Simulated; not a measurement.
# NaScSe2: a short molecular-dynamics run, part 2 of 2

What does NaScSe2 do over 60 steps of 2 fs under a Nosé-Hoover thermostat at 900 K? The cell is a database structure of 4 atoms, taken as it stands, without a relaxation.

DFT PBEsol, plane waves, PAW, scalar-relativistic, no spin polarisation. The steps go on from the part before.

## (3) The log goes on

The log, continued:

```text
md step     4: t =     8.00 fs  T =   823.1 K  F+E_penalty+E_count = -14430.78915597 eV  E_kin = 0.319195 eV  conserved = -14430.46998650 eV  (7 SCF iters)
md step     5: t =    10.00 fs  T =   777.7 K  F+E_penalty+E_count = -14430.77146883 eV  E_kin = 0.301585 eV  conserved = -14430.46994809 eV  (4 SCF iters)
md step     6: t =    12.00 fs  T =   724.4 K  F+E_penalty+E_count = -14430.75069234 eV  E_kin = 0.280924 eV  conserved = -14430.46990102 eV  (3 SCF iters)
md step     7: t =    14.00 fs  T =   665.2 K  F+E_penalty+E_count = -14430.72757961 eV  E_kin = 0.257970 eV  conserved = -14430.46984771 eV  (3 SCF iters)
md step     8: t =    16.00 fs  T =   602.3 K  F+E_penalty+E_count = -14430.70297705 eV  E_kin = 0.233572 eV  conserved = -14430.46979099 eV  (3 SCF iters)
md step     9: t =    18.00 fs  T =   538.0 K  F+E_penalty+E_count = -14430.67778440 eV  E_kin = 0.208629 eV  conserved = -14430.46973332 eV  (2 SCF iters)
md step    10: t =    20.00 fs  T =   474.6 K  F+E_penalty+E_count = -14430.65291360 eV  E_kin = 0.184048 eV  conserved = -14430.46967718 eV  (7 SCF iters)
md step    11: t =    22.00 fs  T =   414.4 K  F+E_penalty+E_count = -14430.62924817 eV  E_kin = 0.160705 eV  conserved = -14430.46962523 eV  (3 SCF iters)
md step    12: t =    24.00 fs  T =   359.5 K  F+E_penalty+E_count = -14430.60760438 eV  E_kin = 0.139409 eV  conserved = -14430.46957974 eV  (3 SCF iters)
md step    13: t =    26.00 fs  T =   311.7 K  F+E_penalty+E_count = -14430.58869567 eV  E_kin = 0.120862 eV  conserved = -14430.46954276 eV  (3 SCF iters)
md step    14: t =    28.00 fs  T =   272.4 K  F+E_penalty+E_count = -14430.57310183 eV  E_kin = 0.105639 eV  conserved = -14430.46951599 eV  (3 SCF iters)
md step    15: t =    30.00 fs  T =   242.8 K  F+E_penalty+E_count = -14430.56124374 eV  E_kin = 0.094157 eV  conserved = -14430.46950059 eV  (2 SCF iters)
md step    16: t =    32.00 fs  T =   223.5 K  F+E_penalty+E_count = -14430.55336474 eV  E_kin = 0.086663 eV  conserved = -14430.46949723 eV  (3 SCF iters)
md step    17: t =    34.00 fs  T =   214.6 K  F+E_penalty+E_count = -14430.54951976 eV  E_kin = 0.083222 eV  conserved = -14430.46950597 eV  (2 SCF iters)
md step    18: t =    36.00 fs  T =   215.9 K  F+E_penalty+E_count = -14430.54957279 eV  E_kin = 0.083714 eV  conserved = -14430.46952637 eV  (3 SCF iters)
md step    19: t =    38.00 fs  T =   226.5 K  F+E_penalty+E_count = -14430.55320361 eV  E_kin = 0.087842 eV  conserved = -14430.46955745 eV  (2 SCF iters)
md step    20: t =    40.00 fs  T =   245.4 K  F+E_penalty+E_count = -14430.55992383 eV  E_kin = 0.095144 eV  conserved = -14430.46959743 eV  (7 SCF iters)
md step    21: t =    42.00 fs  T =   270.8 K  F+E_penalty+E_count = -14430.56910172 eV  E_kin = 0.105021 eV  conserved = -14430.46964410 eV  (3 SCF iters)
md step    22: t =    44.00 fs  T =   301.1 K  F+E_penalty+E_count = -14430.57999508 eV  E_kin = 0.116758 eV  conserved = -14430.46969496 eV  (3 SCF iters)
md step    23: t =    46.00 fs  T =   334.1 K  F+E_penalty+E_count = -14430.59179034 eV  E_kin = 0.129569 eV  conserved = -14430.46974709 eV  (3 SCF iters)
md step    24: t =    48.00 fs  T =   367.8 K  F+E_penalty+E_count = -14430.60364591 eV  E_kin = 0.142633 eV  conserved = -14430.46979771 eV  (2 SCF iters)
md step    25: t =    50.00 fs  T =   400.1 K  F+E_penalty+E_count = -14430.61473736 eV  E_kin = 0.155139 eV  conserved = -14430.46984376 eV  (3 SCF iters)
md step    26: t =    52.00 fs  T =   428.9 K  F+E_penalty+E_count = -14430.62430196 eV  E_kin = 0.166329 eV  conserved = -14430.46988256 eV  (3 SCF iters)
md step    27: t =    54.00 fs  T =   452.7 K  F+E_penalty+E_count = -14430.63167985 eV  E_kin = 0.175536 eV  conserved = -14430.46991206 eV  (3 SCF iters)
md step    28: t =    56.00 fs  T =   469.9 K  F+E_penalty+E_count = -14430.63634953 eV  E_kin = 0.182224 eV  conserved = -14430.46993055 eV  (2 SCF iters)
md step    29: t =    58.00 fs  T =   479.7 K  F+E_penalty+E_count = -14430.63795587 eV  E_kin = 0.186012 eV  conserved = -14430.46993690 eV  (3 SCF iters)
md step    30: t =    60.00 fs  T =   481.5 K  F+E_penalty+E_count = -14430.63632871 eV  E_kin = 0.186698 eV  conserved = -14430.46993051 eV  (7 SCF iters)
md step    31: t =    62.00 fs  T =   475.2 K  F+E_penalty+E_count = -14430.63149125 eV  E_kin = 0.184270 eV  conserved = -14430.46991192 eV  (3 SCF iters)
md step    32: t =    64.00 fs  T =   461.3 K  F+E_penalty+E_count = -14430.62365778 eV  E_kin = 0.178901 eV  conserved = -14430.46988204 eV  (3 SCF iters)
md step    33: t =    66.00 fs  T =   440.8 K  F+E_penalty+E_count = -14430.61322067 eV  E_kin = 0.170943 eV  conserved = -14430.46984241 eV  (3 SCF iters)
md step    34: t =    68.00 fs  T =   414.9 K  F+E_penalty+E_count = -14430.60072784 eV  E_kin = 0.160904 eV  conserved = -14430.46979539 eV  (3 SCF iters)
md step    35: t =    70.00 fs  T =   385.3 K  F+E_penalty+E_count = -14430.58685200 eV  E_kin = 0.149423 eV  conserved = -14430.46974328 eV  (3 SCF iters)
md step    36: t =    72.00 fs  T =   353.9 K  F+E_penalty+E_count = -14430.57235376 eV  E_kin = 0.137233 eV  conserved = -14430.46968848 eV  (2 SCF iters)
md step    37: t =    74.00 fs  T =   322.7 K  F+E_penalty+E_count = -14430.55804095 eV  E_kin = 0.125124 eV  conserved = -14430.46963413 eV  (3 SCF iters)
md step    38: t =    76.00 fs  T =   293.7 K  F+E_penalty+E_count = -14430.54472679 eV  E_kin = 0.113902 eV  conserved = -14430.46958325 eV  (2 SCF iters)
md step    39: t =    78.00 fs  T =   269.1 K  F+E_penalty+E_count = -14430.53318875 eV  E_kin = 0.104352 eV  conserved = -14430.46953779 eV  (3 SCF iters)
md step    40: t =    80.00 fs  T =   250.7 K  F+E_penalty+E_count = -14430.52413050 eV  E_kin = 0.097202 eV  conserved = -14430.46949963 eV  (6 SCF iters)
md step    41: t =    82.00 fs  T =   240.1 K  F+E_penalty+E_count = -14430.51814821 eV  E_kin = 0.093088 eV  conserved = -14430.46947075 eV  (3 SCF iters)
md step    42: t =    84.00 fs  T =   238.6 K  F+E_penalty+E_count = -14430.51570228 eV  E_kin = 0.092528 eV  conserved = -14430.46945250 eV  (3 SCF iters)
md step    43: t =    86.00 fs  T =   247.3 K  F+E_penalty+E_count = -14430.51709476 eV  E_kin = 0.095896 eV  conserved = -14430.46944560 eV  (3 SCF iters)
md step    44: t =    88.00 fs  T =   266.7 K  F+E_penalty+E_count = -14430.52245299 eV  E_kin = 0.103410 eV  conserved = -14430.46945208 eV  (4 SCF iters)
md step    45: t =    90.00 fs  T =   296.8 K  F+E_penalty+E_count = -14430.53172019 eV  E_kin = 0.115112 eV  conserved = -14430.46946861 eV  (5 SCF iters)
md step    46: t =    92.00 fs  T =   337.5 K  F+E_penalty+E_count = -14430.54465252 eV  E_kin = 0.130864 eV  conserved = -14430.46949620 eV  (5 SCF iters)
md step    47: t =    94.00 fs  T =   387.7 K  F+E_penalty+E_count = -14430.56082358 eV  E_kin = 0.150347 eV  conserved = -14430.46953380 eV  (5 SCF iters)
md step    48: t =    96.00 fs  T =   446.3 K  F+E_penalty+E_count = -14430.57963611 eV  E_kin = 0.173064 eV  conserved = -14430.46957990 eV  (5 SCF iters)
md step    49: t =    98.00 fs  T =   511.5 K  F+E_penalty+E_count = -14430.60034153 eV  E_kin = 0.198356 eV  conserved = -14430.46963254 eV  (5 SCF iters)
md step    50: t =   100.00 fs  T =   581.3 K  F+E_penalty+E_count = -14430.62206699 eV  E_kin = 0.225416 eV  conserved = -14430.46968932 eV  (9 SCF iters)
md step    51: t =   102.00 fs  T =   653.3 K  F+E_penalty+E_count = -14430.64384964 eV  E_kin = 0.253322 eV  conserved = -14430.46974696 eV  (4 SCF iters)
md step    52: t =   104.00 fs  T =   724.8 K  F+E_penalty+E_count = -14430.66467753 eV  E_kin = 0.281072 eV  conserved = -14430.46980371 eV  (2 SCF iters)
md step    53: t =   106.00 fs  T =   793.3 K  F+E_penalty+E_count = -14430.68353559 eV  E_kin = 0.307625 eV  conserved = -14430.46985580 eV  (3 SCF iters)
md step    54: t =   108.00 fs  T =   856.0 K  F+E_penalty+E_count = -14430.69945512 eV  E_kin = 0.331952 eV  conserved = -14430.46990009 eV  (3 SCF iters)
md step    55: t =   110.00 fs  T =   910.5 K  F+E_penalty+E_count = -14430.71156381 eV  E_kin = 0.353088 eV  conserved = -14430.46993406 eV  (3 SCF iters)
md step    56: t =   112.00 fs  T =   954.6 K  F+E_penalty+E_count = -14430.71913351 eV  E_kin = 0.370185 eV  conserved = -14430.46995509 eV  (3 SCF iters)
md step    57: t =   114.00 fs  T =   986.5 K  F+E_penalty+E_count = -14430.72162193 eV  E_kin = 0.382557 eV  conserved = -14430.46996119 eV  (2 SCF iters)
md step    58: t =   116.00 fs  T =  1005.0 K  F+E_penalty+E_count = -14430.71870460 eV  E_kin = 0.389724 eV  conserved = -14430.46995216 eV  (3 SCF iters)
md step    59: t =   118.00 fs  T =  1009.4 K  F+E_penalty+E_count = -14430.71029420 eV  E_kin = 0.391439 eV  conserved = -14430.46992866 eV  (3 SCF iters)
iter 1 solved again at ethr=6.99e-6 eV; its pass at ethr=3.10e-3 eV (dr2=3.63e-3 eV) is discarded
SCF iter   1: F=—  HF=-14430.697347 eV  |F-HF|=—  |Δ(HF+E_count)|=         —  Δρ=2.04e-3  dr2=2.92e-3  ethr=6.99e-6  ⟨swp⟩=1.9  Hψ=2684  notcnv=0
preconditioner: auto → Resta (q_TF=auto, 2.485 Å⁻¹)  ε∞=4.9  [insulator: Δε(μ)=1.055 eV  Ē_g=7.865 eV  σ=0.150 eV  W_gap=1.00  n_scr=28 (ndim 8)  ℏωp=15.6 eV  f_vac=0.050  D(μ)=0.00/eV (n_scr^D=0)  ε∞_Penn≈4.9]
SCF iter   2: F=—  HF=-14430.696868 eV  |F-HF|=—  |Δ(HF+E_count)|=   4.79e-4  S|Δr|=   1.73e-6  Δρ=9.28e-4  dr2=6.35e-4  ethr=5.62e-6  ⟨swp⟩=1.6  Hψ=652  notcnv=0
SCF iter   3: F=—  HF=-14430.696816 eV  |F-HF|=—  |Δ(HF+E_count)|=   5.22e-5  S|Δr|=   3.72e-9  Δρ=1.95e-4  dr2=6.29e-5  ethr=1.22e-6  ⟨swp⟩=2.0  Hψ=740  notcnv=0
SCF iter   4: F=—  HF=-14430.696548 eV  |F-HF|=—  |Δ(HF+E_count)|=   2.68e-4  S|Δr|=   7.97e-7  Δρ=7.42e-5  dr2=1.12e-5  ethr=1.21e-7  ⟨swp⟩=2.0  Hψ=760  notcnv=0
SCF iter   5: F=—  HF=-14430.696541 eV  |F-HF|=—  |Δ(HF+E_count)|=   6.92e-6  S|Δr|=   2.91e-7  Δρ=2.97e-5  dr2=1.10e-6  ethr=2.16e-8  ⟨swp⟩=2.0  Hψ=765  notcnv=0
SCF iter   6: F=—  HF=-14430.696543 eV  |F-HF|=—  |Δ(HF+E_count)|=   1.88e-6  S|Δr|=   7.72e-8  Δρ=6.16e-6  dr2=5.30e-8  ethr=2.12e-9  ⟨swp⟩=2.0  Hψ=800  notcnv=0
SCF iter   7: F=—  HF=-14430.696543 eV  |F-HF|=—  |Δ(HF+E_count)|=   3.67e-9  S|Δr|=   2.74e-9  Δρ=1.97e-6  dr2=4.91e-9  ethr=1.02e-10  ⟨swp⟩=2.0  Hψ=1120  notcnv=0
SCF iter   8: F=-14430.696543 eV  HF=-14430.696543 eV  |F-HF|=2.33e-10  |Δ(HF+E_count)|=   3.14e-9  S|Δr|=  9.45e-10  Δρ=5.15e-7  dr2=4.06e-10  ethr=7.69e-12  ⟨swp⟩=3.0  Hψ=1520  notcnv=0
SCF 61 converged in 8 iterations: F = -14430.696543 eV  dr2 = 4.06e-10
md step    60: t =   120.00 fs  T =   999.8 K  F+E_penalty+E_count = -14430.69654537 eV  E_kin = 0.387699 eV  conserved = -14430.46989102 eV  (8 SCF iters)
SCF converged after 8 iterations
Stability not checked: this state was not tested for a lower state beside it, because cold or Methfessel-Paxton smearing, or corrected tetrahedra, fill the levels in a way that the test cannot read (fill_not_monotonic; see scf.lower_state_search)
Free energy (F): -14430.696543 eV
F+E_penalty+E_count: -14430.696545 eV  (lagrangian_ev)
Harris-Foulkes:  -14430.696543 eV  (|F-HF|=2.33e-10)
Internal energy: -14430.696543 eV  (E = F + TS)
E sigma→0 (E₀):  -14430.696543 eV
Entropy (-TS):   0.000000 eV (0.000 meV/atom)
Fermi energy:    7.801433 eV
Step filling:    the computed levels leave a gap of 1.0424 eV = 6.9 smearing widths at the electron count; against every level under it full and every level over it empty, smearing changes F+E_penalty+E_count by +1.24e-7 meV and its σ→0 estimate by -1.11e-5 meV
--- Per-component energies (eV) ---
  E_band       = -1211.230706
  E_kinetic    = 644.072112
  E_local      = -6992.120789  (includes V_loc(G=0)·N_el)
  E_nonlocal   = -934.354491
  E_hartree    = 3163.883748
  E_xc         = -356.216154
  E_vxc        = -384.296214  (∫ρ·V_xc dr)
  E_paw        = -4985.499145  (= ΣΔE_a)
  E_vpaw       = 127.738292  (= ΣTr[D̂ρ^β])
  E_aug_tail   = -0.037030  (compensation charges beyond the density's cutoff)
  E_ewald      = -4972.625413
  E_core_change = 2.200620  (= ΣΔE_core)
  E_smearing   = 0.000000  (= −TS)
  E_closure    = -0.000000  (closes the sum)
  E_count      = -0.000002  (occupations off the electron count; not in F)
  Σ components = -14430.696543   (vs F -14430.696543, Δ=0.00e0)
--- Forces (eV/Å), atoms counted from 1 ---
  atom   1  Na     0.19580674    -0.23058986     0.06436215
  atom   2  Sc    -0.27414413     0.07215669     0.68877704
  atom   3  Se    -0.14921863     0.28663175    -0.95389454
  atom   4  Se     0.22753106    -0.12818673     0.20079280
  max |Σ_I F_I| component: 3.74e-5 eV/Å
--- MD trajectory: 60 steps, t = 0.0 → 120.0 fs ---
  final state: T = 999.8 K   F+E_penalty+E_count = -14430.69654537 eV   E_kin = 0.387699 eV
  conserved energy: peak-to-peak 5.890e-4 eV (1.472e-4 eV/atom) over 120.0 fs
```

Run time: 69 s. Hardware: 2 threads of AMD EPYC, shared host; peak memory 0.36 GiB.

## (4) What the atoms did

The trajectory, every 3 steps (energies from step 0); msd is the mean square displacement from the start, the centre of mass held:

| time (fs) | T (K) | potential energy change (meV/atom) | conserved energy change (meV/atom) | msd Na (Å²) | msd Sc (Å²) | msd Se (Å²) |
| --- | --- | --- | --- | --- | --- | --- |
| 0.0 | 900 | 0.0 | 0.00 | 0.000 | 0.000 | 0.000 |
| 6.0 | 859 | 4.0 | 0.00 | 0.003 | 0.002 | 0.001 |
| 12.0 | 724 | 17.1 | 0.03 | 0.010 | 0.008 | 0.002 |
| 18.0 | 538 | 35.3 | 0.07 | 0.021 | 0.015 | 0.004 |
| 24.0 | 360 | 52.9 | 0.11 | 0.033 | 0.022 | 0.007 |
| 30.0 | 243 | 64.4 | 0.13 | 0.045 | 0.026 | 0.010 |
| 36.0 | 216 | 67.4 | 0.13 | 0.054 | 0.027 | 0.013 |
| 42.0 | 271 | 62.5 | 0.10 | 0.060 | 0.025 | 0.016 |
| 48.0 | 368 | 53.8 | 0.06 | 0.063 | 0.022 | 0.017 |
| 54.0 | 453 | 46.8 | 0.03 | 0.063 | 0.020 | 0.019 |
| 60.0 | 481 | 45.7 | 0.02 | 0.062 | 0.022 | 0.019 |
| 66.0 | 441 | 51.5 | 0.05 | 0.061 | 0.025 | 0.019 |
| 72.0 | 354 | 61.7 | 0.08 | 0.060 | 0.031 | 0.019 |
| 78.0 | 269 | 71.5 | 0.12 | 0.059 | 0.035 | 0.017 |
| 84.0 | 239 | 75.8 | 0.14 | 0.058 | 0.036 | 0.016 |
| 90.0 | 297 | 71.8 | 0.14 | 0.057 | 0.032 | 0.014 |
| 96.0 | 446 | 59.8 | 0.11 | 0.055 | 0.025 | 0.011 |
| 102.0 | 653 | 43.8 | 0.07 | 0.052 | 0.016 | 0.009 |
| 108.0 | 856 | 29.9 | 0.03 | 0.046 | 0.008 | 0.008 |
| 114.0 | 987 | 24.4 | 0.02 | 0.039 | 0.004 | 0.007 |
| 120.0 | 1000 | 30.6 | 0.03 | 0.030 | 0.007 | 0.007 |

time (fs), T (K) and a bar:
```
      0.0        900 ##########################
      6.0        859 #########################
     10.0        778 ######################
     16.0        602 ###############
     20.0        475 ##########
     26.0        312 ####
     32.0        223 
     36.0        216 
     42.0        271 ##
     46.0        334 #####
     52.0        429 ########
     58.0        480 ##########
     62.0        475 ##########
     68.0        415 ########
     74.0        323 ####
     78.0        269 ##
     84.0        239 #
     88.0        267 ##
     94.0        388 #######
    100.0        581 ##############
    104.0        725 ###################
    110.0        911 ###########################
    114.0        987 #############################
    120.0       1000 ##############################
```

## (5) Snapshots as a file

Extended XYZ, with forces in eV/Å:

```xyz
4
Lattice="1.955 3.386 0.000 -1.955 3.386 0.000 0.000 -2.257 6.886" Properties=species:S:1:pos:R:3:forces:R:3 pbc="T T T" time_fs=16.0 T=602 dE=0.1161
Na   -0.063    0.025    0.113    0.094   -0.006   -0.480
Sc   -0.003    2.184    3.359    0.058    0.383    1.269
Se    0.013   -0.028    4.923   -0.057    0.103   -0.184
Se    0.008    4.577    1.977   -0.094   -0.480   -0.605
4
Lattice="1.955 3.386 0.000 -1.955 3.386 0.000 0.000 -2.257 6.886" Properties=species:S:1:pos:R:3:forces:R:3 pbc="T T T" time_fs=30.0 T=243 dE=0.2578
Na   -0.111    0.047    0.174    0.115    0.016   -0.644
Sc   -0.004    2.136    3.338    0.107    0.646    1.712
Se    0.023   -0.049    4.896   -0.049    0.146   -0.022
Se    0.012    4.619    1.999   -0.173   -0.808   -1.045
4
Lattice="1.955 3.386 0.000 -1.955 3.386 0.000 0.000 -2.257 6.886" Properties=species:S:1:pos:R:3:forces:R:3 pbc="T T T" time_fs=44.0 T=301 dE=0.2390
Na   -0.151    0.070    0.183    0.136    0.017   -0.565
Sc    0.000    2.114    3.386    0.103    0.660    1.150
Se    0.032   -0.068    4.869   -0.071    0.135    0.361
Se    0.012    4.644    1.996   -0.168   -0.812   -0.947
4
Lattice="1.955 3.386 0.000 -1.955 3.386 0.000 0.000 -2.257 6.886" Properties=species:S:1:pos:R:3:forces:R:3 pbc="T T T" time_fs=60.0 T=481 dE=0.1827
Na   -0.183    0.098    0.139    0.168   -0.031   -0.253
Sc    0.010    2.121    3.497    0.069    0.413   -0.408
Se    0.040   -0.086    4.848   -0.135    0.177    0.918
Se    0.008    4.650    1.967   -0.102   -0.560   -0.258
4
Lattice="1.955 3.386 0.000 -1.955 3.386 0.000 0.000 -2.257 6.886" Properties=species:S:1:pos:R:3:forces:R:3 pbc="T T T" time_fs=76.0 T=294 dE=0.2743
Na   -0.198    0.125    0.065    0.197   -0.114    0.134
Sc    0.024    2.151    3.591    0.043    0.075   -1.767
Se    0.044   -0.099    4.855   -0.174    0.364    1.151
Se    0.000    4.637    1.928   -0.067   -0.325    0.482
4
Lattice="1.955 3.386 0.000 -1.955 3.386 0.000 0.000 -2.257 6.886" Properties=species:S:1:pos:R:3:forces:R:3 pbc="T T T" time_fs=90.0 T=297 dE=0.2873
Na   -0.194    0.139    0.006    0.225   -0.177    0.330
Sc    0.039    2.184    3.603   -0.024   -0.107   -1.979
Se    0.043   -0.101    4.890   -0.155    0.504    0.870
Se   -0.009    4.617    1.903   -0.047   -0.220    0.780
4
Lattice="1.955 3.386 0.000 -1.955 3.386 0.000 0.000 -2.257 6.886" Properties=species:S:1:pos:R:3:forces:R:3 pbc="T T T" time_fs=104.0 T=725 dE=0.1544
Na   -0.171    0.140   -0.032    0.242   -0.223    0.296
Sc    0.054    2.216    3.533   -0.139   -0.069   -1.126
Se    0.039   -0.092    4.950   -0.135    0.479    0.131
Se   -0.020    4.589    1.894    0.032   -0.187    0.698
4
Lattice="1.955 3.386 0.000 -1.955 3.386 0.000 0.000 -2.257 6.886" Properties=species:S:1:pos:R:3:forces:R:3 pbc="T T T" time_fs=120.0 T=1000 dE=0.1225
Na   -0.117    0.118   -0.050    0.196   -0.231    0.064
Sc    0.066    2.253    3.390   -0.274    0.072    0.689
Se    0.029   -0.065    5.027   -0.149    0.287   -0.954
Se   -0.033    4.548    1.904    0.228   -0.128    0.201
```

## (6) Results

The summary covers parts 1 to 2.

| quantity | value |
| --- | --- |
| length | 60 steps of 2 fs |
| temperature, first and last step | 900 and 1000 K |
| temperature, second half | mean 535 K, from 239 to 1009 K |
| potential energy, second half | +52 meV/atom from the start |
| largest change of the conserved energy | 0.15 meV/atom |
| mean square displacement, second half | Na 0.053, Sc 0.022, Se 0.013 Å² |

What this shows: Against a set 900 K the second half averages 535 K, going from 481 to 1000 K over that half. The conserved energy strays from its start by at most 0.15 meV/atom, 0.3 % of the mean kinetic energy, so a step of 2 fs is short enough over this time. No atom gets farther than 0.25 Å from its start, with the drift of the whole removed, against a typical distance of 2.7 Å between sites at the start. Settings off the usual here: scf.initial_density.chi_scale, basis.ecutwfc, hamiltonian.xc; they were drawn at random, not all are sound, and the numbers needn't be the system's own. A run of 120 fs with 4 atoms shows the motion but fixes no equilibrium value. The cutoff lies under what these potentials recommend, so forces and energies are not converged in the basis. The k-mesh is coarse.
